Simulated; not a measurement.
Relaxing TiSi

All numbers below come from DFT PBE, scalar-relativistic, plane waves, PAW. Cutoff 420 eV, Γ-centred k mesh, Gaussian smearing, no spin polarisation in the final step.

This is the end of a relaxation of cell and atoms.

```yaml
crystal:
  lattice:
    - [1.82299, -2.09946, 0.00000]
    - [1.82299, 2.09946, 0.00000]
    - [0.00000, 0.00000, 3.81552]
  atoms:
    - { symbol: Ti, position: [0.50000, 0.50000, 0.00000] }
    - { symbol: Si, position: [0.00000, 0.00000, 0.50000] }
```

Energies over the elements count from the elements' standard structures at the same level, with no empirical corrections.

Question: What space group does it have?

Answer: Cmmm (No. 65). Conventional cell: a = 3.646 Å, b = 4.199 Å, c = 3.816 Å. Around Ti lie 4 Si at 2.64 Å, 4 Ti at 2.78 Å and 4 Si at 2.84 Å; Si is coordinated by 4 Ti at 2.64 Å, 4 Si at 2.78 Å and 4 Ti at 2.84 Å.

Question: How far does it lie from the elements in energy?

Answer: -0.53 eV/atom.

Question: Is it a metal?

Answer: Yes, bands cross the Fermi level on the 20×20×14 mesh.

The final run used a 20×20×14 mesh on its 2-atom cell and 0.10 eV smearing. For metals, differences of a few meV/atom aren't resolved.

Cost: 2 runs of about 2.1 core-minutes in all, on Intel Xeon Platinum 8488C (Sapphire Rapids) (shared hosts).